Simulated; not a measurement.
# SrMg2Bi2: the cell at several levels of theory

The task here is to estimate one member of a computed series from the others.

The runs shown are made with an electronic-structure code. PAW datasets, plane waves, zero pressure. No spin polarisation and no zero-point or thermal motion.

**Starting point**

It is trigonal, P-3m1 (No. 164); a = 4.830 Å, c = 7.983 Å in the conventional setting, 32.25 Å³ an atom. Around Sr lie 6 Bi at 3.44 Å; around Mg lie 4 Bi at 2.95–2.97 Å; around Bi lie 4 Mg at 2.95–2.97 Å and 3 Sr at 3.44 Å.

The structure in full:

```xyz
5
Lattice="4.8297 0.0000 0.0000 -2.4149 4.1827 0.0000 0.0000 0.0000 7.9829" Properties=species:S:1:pos:R:3 pbc="T T T"
Sr    0.0000    0.0000    0.0000
Mg    2.4149    1.3942    2.9939
Mg    0.0000    2.7884    4.9890
Bi    2.4149    1.3942    5.9611
Bi    0.0000    2.7884    2.0218
```

Set-up of the first run:

The input, input.yaml:

```yaml
crystal:
  lattice:
    - [4.82971329, 0.0, 0.0]
    - [-2.414856645, 4.1826544022, 0.0]
    - [0.0, 0.0, 7.98288813]
  atoms:
    - { symbol: Sr, position: [0.0, 0.0, 0.0] }
    - { symbol: Mg, position: [0.66666667, 0.33333333, 0.37504416] }
    - { symbol: Mg, position: [0.33333333, 0.66666667, 0.62495584] }
    - { symbol: Bi, position: [0.66666667, 0.33333333, 0.74673486] }
    - { symbol: Bi, position: [0.33333333, 0.66666667, 0.25326514] }
kpoints:
  mp_grid: { grid: [6, 6, 4] }
hamiltonian:
  xc: pbe
scf:
  occupations: { method: fermi_dirac, width: 0.02 }
relax:
  f_tol: 0.005
  cell: {}
output:
  write_density: true
  write_potential: true
  elf: true
  volumetric_format: npy
```

Command:

```sh
$ dft run input.yaml --threads 4 --pin off --max-ram 5529MiB --backend cpu --events-out ev --progress --plain --runs-dir out
```

Steps of the session up to this table: Relaxation with PBE; Relaxation with r2SCAN; Relaxing with PBEsol; Relaxation with LDA.

One of the session's tables, all rows but one given; the rest of the session is left out.

It belongs to the step «The cells side by side». 

```
 level  a (Å)  c (Å)  volume (Å³/atom)
   PBE  4.855  8.017            32.727
r2SCAN      ?      ?                 ?
PBEsol  4.794  7.883            31.380
   LDA  4.739  7.773            30.234
```

Q: Estimate the row for r2SCAN from the others.

The run gave: a (Å): 4.817; c (Å): 7.988; volume (Å³/atom): 32.099. In the column «a (Å)» it lies between PBEsol (4.794) and PBE (4.855).

In words: The first relaxation changed the volume by +1.5 % from the start. LDA gives the smallest cell and PBE the largest; they differ by 8.2 % in volume, a mean of 2.7 % in length.

Wall-clock times with 5 atoms in the input: PBEsol relaxation, 14 s; PBE relaxation, 19 s; LDA relaxation, 21 s; r2SCAN relaxation, 36 s. They ran on 4 threads of Arm Neoverse N1. The times give a sense of scale, and aren't a controlled comparison. The hosts were shared with other jobs. The program was a development build.
